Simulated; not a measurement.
## SiRu: the effect of functional

Crystal: SiRu.

```xyz
2
Lattice="2.8566 0.0000 0.0000 0.0000 2.8566 0.0000 0.0000 0.0000 2.8566" Properties=species:S:1:pos:R:3 pbc="T T T"
Ru    0.0000    0.0000    0.0000
Si    1.4283    1.4283    1.4283
```

The cell comes from a database or a generator and needn't be the stable form of this composition.

The cell isn't the ideal one: volume scaled by 0.94.

Alike in all runs:

- Program: an electronic-structure code
- Task: single point
- Potentials or basis: all-electron LAPW, scalar-relativistic
- Cutoff: 263 eV (chosen from the basis error)
- Basis error allowed: 0.001 eV/atom
- k mesh: 9 × 9 × 9
- Occupations: fermi-dirac, width 0.05 eV
- Spin: no spin polarisation

```tsv
functional	pressure (GPa)
LDA	?
PBEsol	17.8
r2SCAN	19.3
```

Task: What does the run with functional LDA give?

Result: Pressure 12.6 GPa.

Runs at the PBE level aren't shown here.

Wall times with 2 atoms in the input: PBEsol single point, 15 s; LDA single point, 19 s; r2SCAN single point, 23 s. They ran on one thread of Intel Xeon at 2.5 GHz (Skylake/Cascade Lake). This isn't a like-for-like benchmark. The hosts were shared with other jobs. The program was a development build.
